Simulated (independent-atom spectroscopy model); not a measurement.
Neutron scattering length density of Cu₂HgGeS₄

Material: Cu₂HgGeS₄, density 5.53 g/cm³ (from a cell in the Crystallography Open Database). Computed from tabulated neutron scattering lengths and cross sections; absorption goes as the wavelength, and magnetic scattering is left out.

Wavelength 1.798 Å.

* Scattering length density: 3.00 × 10⁻⁶ Å⁻²
* Critical q: 0.0123 Å⁻¹
* Absorption coefficient: 2.42 cm⁻¹
* Incoherent coefficient: 0.0498 cm⁻¹
* N × coherent cross section (no crystal structure): 0.301 cm⁻¹
* 1/e length, absorption and incoherent: 4.05 mm
* X-ray scattering length density at Cu Kα (rₑNΣf₁, Henke): 40.2 × 10⁻⁶ Å⁻²
